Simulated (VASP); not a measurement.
Nb2O5:

```
Nb O
1.0
     3.09110   -2.62631    0.00000
     3.09110    2.62631    0.00000
    -2.80016    0.00000    5.13074
Nb O
2 5
Direct
  0.15030 0.22909 0.29506
  0.77091 0.84970 0.70494
  0.36268 0.79107 0.35373
  0.76211 0.88408 0.03605
  0.11592 0.23789 0.96395
  0.20893 0.63732 0.64627
  0.71714 0.28286 0.50000
```

The cell comes from a database or a generator and needn't be the stable form of this composition.

| Quantity | Value |
| --- | --- |
| Program | VASP 6.6.1 |
| Task | single point |
| Functional | PBE |
| Potentials or basis | VASP PAW PBE potentials, release 64 (Nb_sv, O) |
| Cutoff | 520 eV |
| k mesh | 7 × 7 × 5 |
| Occupations | fermi-dirac, width 0.05 eV |
| Spin | no spin polarisation |

On this cell: pressure -5.6 GPa; largest force 0.649 eV/Å; band gap on the k mesh 1.92 eV, indirect (least direct gap 2.41 eV).

The same run follows on a disturbed copy (atoms moved at random, drawn with an rms of 0.05 Å):

```
CELL_PARAMETERS angstrom
3.09110 -2.62631 0.00000
3.09110 2.62631 0.00000
-2.80016 0.00000 5.13074
ATOMIC_POSITIONS crystal
Nb 0.14808 0.22711 0.30113
Nb 0.78005 0.84879 0.71311
O 0.36001 0.80000 0.34246
O 0.76480 0.89422 0.04044
O 0.11235 0.23394 0.96140
O 0.20722 0.63827 0.65076
O 0.72255 0.29593 0.50544
```

Q: What changes?

A: The energy moves by +12.9 meV/atom; pressure -2.7 GPa; largest force 1.273 eV/Å; band gap on the k mesh 1.91 eV, indirect (least direct gap 2.47 eV).

Forces in eV/Å, atoms in the order of the input:
```
Nb   0.531  0.216 -0.630
Nb  -0.053  0.633 -0.296
O   -0.274 -0.446  1.160
O   -0.263  0.009 -0.269
O   -0.355 -0.077  0.726
O    0.687 -0.461 -0.408
O   -0.273  0.125 -0.285
```

Stress tensor (GPa, compression positive):
```
-0.39  0.22  1.81
 0.22 -0.68 -0.74
 1.81 -0.74 -6.94
```

Caveats: an odd mesh through Γ misses points on the zone boundary, where band edges often lie.

Of two timed runs behind this (PBE single point; inputs of 7 atoms), the shorter took 3.4 min of wall time and the longer 6.4 min, on one MPI rank of Intel Xeon Platinum 8559C (Emerald Rapids). Launch command: `mpirun -np 1 vasp_std > vasp.out`. The hosts were shared, so the times are rough.
